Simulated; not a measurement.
The system is NiPt.

```xyz
2
Lattice="2.7099 0.0000 0.0000 0.0000 2.7099 0.0000 0.0000 0.0000 3.5783" Properties=species:S:1:pos:R:3 pbc="T T T"
Pt    0.0000    0.0000    0.0000
Ni    1.3550    1.3550    1.7892
```

The cell comes from a database or a generator and needn't be the stable form of this composition.

- Program: an electronic-structure code
- Task: relaxation of cell and atoms
- Functional: RPBE
- Dispersion: D3(BJ)
- Potentials or basis: built-in PAW
- Cutoff: 420 eV (not typed: the program's choice for these potentials)
- k mesh: 10 × 10 × 8
- Occupations: fermi-dirac, width 0.05 eV
- Spin: collinear spin, ferromagnetic start
- Starting moments: [0.0, 1.0] μB

At the start: volume 13.14 Å³/atom.

Problem. Where does the relaxation end?

Solution. It ends after 9 steps and the volume is 11.61 Å³/atom (-11.7 %); space group P4/mmm (No. 123, to 0.05 Å); moment 0.64 μB per cell.

The path:
```tsv
step	energy change (eV)	largest force (eV/Å)	volume (Å³)
1	0.0000	0.0000	26.28
2	-0.2975	0.0000	22.70
3	-0.3172	0.0000	23.40
4	-0.3201	0.0000	23.26
5	-0.3209	0.0000	23.20
6	-0.3209	0.0000	23.21
7	-0.3180	0.0000	23.21
8	-0.3180	0.0000	23.21
9	-0.3180	0.0000	23.21
```

Final structure:
```cif
data_structure
_symmetry_space_group_name_H-M 'P 1'
_symmetry_Int_Tables_number 1
_cell_length_a 2.6301
_cell_length_b 2.6301
_cell_length_c 3.3558
_cell_angle_alpha 90.000
_cell_angle_beta 90.000
_cell_angle_gamma 90.000
_cell_volume 23.21
loop_
_atom_site_label
_atom_site_type_symbol
_atom_site_fract_x
_atom_site_fract_y
_atom_site_fract_z
_atom_site_occupancy
Pt1 Pt 0.00000 0.00000 0.00000 1
Ni1 Ni 0.50000 0.50000 0.50000 1
```

Caveat: the plane-wave basis is chosen anew once the cell has moved, so the energies of steps on either side of that aren't comparable; pairwise dispersion overbinds metals, which lowers pressure and volume; the PAW data sets come from PBE, with cores solved anew for the run's functional, which leaves a small shift of forces and pressure.

Run time: the RPBE+D3(BJ) cell relaxation behind this (2 atoms in its input) needed 2.5 min on 2 threads of Intel Xeon at 2.5 GHz (Skylake/Cascade Lake), with a peak memory of 0.44 GiB. Command: `dft run input.yaml --threads 2 --pin off --max-ram 5632MiB --backend cpu --events-out ev --progress --plain --runs-dir out`. The host was shared, and the program was a development build.
